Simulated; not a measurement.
Clean, relaxed (111) surface of Sn, space group Fd-3m (No. 227) (top face towards +c; atoms held fixed, by place in the list: 1, 2, 3):

```
CELL_PARAMETERS angstrom
4.62558 0.00000 0.00000
-2.31279 4.00587 0.00000
0.00000 0.00000 25.49773
ATOMIC_POSITIONS crystal
Sn 0.33333 0.66667 0.33336
Sn 0.00000 0.00000 0.37039
Sn 0.00000 0.00000 0.48148
Sn 0.66667 0.33333 0.51876
Sn 0.66667 0.33333 0.63201
Sn 0.33333 0.66667 0.66843
```

Computed with an electronic-structure code, DFT PBEsol, scalar-relativistic, plane waves, PAW. Settings: cutoff 420 eV, Γ-centred mesh 9×9×1 on the computed 6-atom cell, Gaussian smearing of 0.10 eV; no spin polarisation. The cell repeats along c with a dipole correction in the vacuum.

E_ads counts from the clean slab and the free adsorbate (spin-polarised where it has unpaired electrons); negative means bound. With the adsorbate the cell is lengthened along c to keep the vacuum.

Task: C (atom) is put at the bridge (Sn-Sn) at (0.00, 0.50) site, one adsorbate per 18.5 Å². What structure does it relax to?

Result: E_ads = -4.03 eV. Contacts: C–Sn 2.13 Å, C–Sn 2.28 Å.

```xyz
7
Lattice="4.6256 0.0000 0.0000 -2.3128 4.0059 0.0000 0.0000 0.0000 27.4977" Properties=species:S:1:pos:R:3 pbc="T T T"
Sn    0.0000    2.6706    8.5000
Sn    0.0000    0.0000    9.4442
Sn    0.0000    0.0000   12.2768
Sn    2.3251    1.3424   13.2541
Sn    1.5590    0.9001   15.9813
Sn   -0.3322    2.4788   17.9115
C    -2.3103    1.3367   17.9246
```

Each end is the local minimum or symmetric point that its start leads to.

The adsorbed runs have no spin polarisation, so weakly bound open-shell ends lie too high.

Wall-clock times, where recorded: PBEsol cell relaxation (2 atoms), 22 s on one thread; PBEsol single point, 86 s on 4 threads; PBEsol relaxation (4 runs, 6 to 7 atoms), 2.2 to 27 min each on one thread. They ran on various Arm Neoverse and Intel Xeon processors (where recorded). This isn't a like-for-like benchmark. Some hosts were shared with other jobs. The program was a development build.
